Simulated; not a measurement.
# ZnCu2SnS4 — electric field gradients

The cell is a refined structure from the COD, its atoms then relaxed with PBE in this cell.

```xyz
8
Lattice="-2.7171 2.7171 5.4248 2.7171 -2.7171 5.4248 2.7171 2.7171 -5.4248" Properties=species:S:1:pos:R:3 pbc="T T T"
Zn    2.7171    0.0000    2.7124
Cu    0.0000    0.0000    0.0000
Cu    0.0000    2.7171    2.7124
Sn    0.0000    0.0000    5.4248
S     4.1646    1.3092    1.4068
S     1.3092    1.2696   -1.4068
S    -1.4475    1.4079    6.8316
S     1.4079    1.4475    4.0180
```

Sites (sets of like atoms) are named by element and the number of their first atom in this list.

All values are calculated (DFT, PBE, plane waves and PAW, scalar-relativistic, 420 eV cutoff, Γ-centred 7×7×7 k-points, Fermi–Dirac smearing 0.02 eV), not measured.

V_zz is the principal component of the electric field gradient with the largest magnitude, η = (V_xx − V_yy)/V_zz and C_Q = eQV_zz/h. Directions are in the Cartesian axes of the cell vectors above, for the atom listed; none is given where the gradient is under 0.02 or η is above 0.95.

(1) What field gradients does the calculation give at each kind of site?

Answers

(1) 

```json
{"site": "Zn", "first atom": "1", "first shell": "4 S at 2.35 Å", "V_zz (10²¹ V/m²)": "-0.041", "η": "0.00", "direction of V_zz (x, y, z)": "0.00 0.00 1.00"}
{"site": "Cu2", "first atom": "2", "first shell": "4 S at 2.30 Å", "V_zz (10²¹ V/m²)": "1.41", "η": "0.00", "direction of V_zz (x, y, z)": "0.00 0.00 1.00"}
{"site": "Cu3", "first atom": "3", "first shell": "4 S at 2.30 Å", "V_zz (10²¹ V/m²)": "-0.59", "η": "0.00", "direction of V_zz (x, y, z)": "0.00 0.00 1.00"}
{"site": "Sn", "first atom": "4", "first shell": "4 S at 2.46 Å", "V_zz (10²¹ V/m²)": "-0.55", "η": "0.00", "direction of V_zz (x, y, z)": "0.00 0.00 1.00"}
{"site": "S", "first atom": "5", "first shell": "2 Cu at 2.30 Å, 1 Zn at 2.35 Å, 1 Sn at 2.46 Å", "V_zz (10²¹ V/m²)": "10.50", "η": "0.31", "direction of V_zz (x, y, z)": "-0.55 0.59 -0.59"}
```

An axis of threefold or higher order runs through Zn, Cu2, Cu3 and Sn, so V_zz lies along it and η is zero.

With no gap above 0.1 eV, as in a metal, the gradients can converge slowly in k. Without spin–orbit coupling (the program notes it for Sn) the gradients can shift by some per cent, and by up to a factor of two, as the program warns. Semilocal functionals make gaps too small and can close them, so the real compound need not be a metal.

The relaxation (4 steps) took 4 min of wall time (4 min of CPU time) and 0.71 GiB at its peak, on 1 thread of Arm Neoverse V1 (aarch64; 8 cores open to the job, memory cap 3.0 GiB, no GPU), a shared host with a load of 0.8 a core.
